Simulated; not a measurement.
# Cu2Se (Berzelianite): the cost of one run

Computed with an electronic-structure code (reference: DFT, r2SCAN, plane waves, PAW, unless a step's input says otherwise).

1 further run of the same task is left out (for a known fault of the program).

## Step 1: The starting structure

Symmetry: F-43m, No. 216, cubic system. Conventional cell: a = 5.739 Å, b = 5.739 Å, c = 5.739 Å, α = 90.00°, β = 90.00°, γ = 90.00°. Cu (site symmetry -43m) is surrounded by 4 Cu at 2.49 Å and 4 Se at 2.49 Å. Cu (site symmetry -43m) has 4 Cu at 2.49 Å and 6 Se at 2.87 Å as nearest neighbours. Se (site symmetry -43m) has 10 Cu at 2.49 to 2.87 Å as nearest neighbours.

Structure file:

```xyz
3
Lattice="0.0000 2.8697 2.8697 2.8697 0.0000 2.8697 2.8697 2.8697 0.0000" Properties=species:S:1:pos:R:3 pbc="T T T"
Cu    1.4348    1.4348    1.4348
Cu    2.8697    2.8697    2.8697
Se    0.0000    0.0000    0.0000
```

## Step 2: The reference run

The input, input.yaml:

```yaml
crystal:
  lattice:
    - [0.0, 2.8696595416, 2.8696595416]
    - [2.8696595416, 0.0, 2.8696595416]
    - [2.8696595416, 2.8696595416, 0.0]
  atoms:
    - { symbol: Cu, position: [0.25, 0.25, 0.25] }
    - { symbol: Cu, position: [0.5, 0.5, 0.5] }
    - { symbol: Se, position: [0.0, 0.0, 0.0] }
kpoints:
  mp_grid: { grid: [6, 6, 6] }
hamiltonian:
  xc: r2scan
scf:
  occupations: { method: fermi_dirac, width: 0.02 }
  n_extra_bands: 4
output:
  forces: true
  stress: true
  eigenvalues: true
```

Launch:

```sh
$ dft run input.yaml --threads 4 --pin off --max-ram 3686MiB --backend cpu --events-out ev --progress --plain --runs-dir out
```

What time and memory should one allow on 4 threads of an Arm CPU, shared host?

About 3.5 s, with a peak of 0.44 GiB.
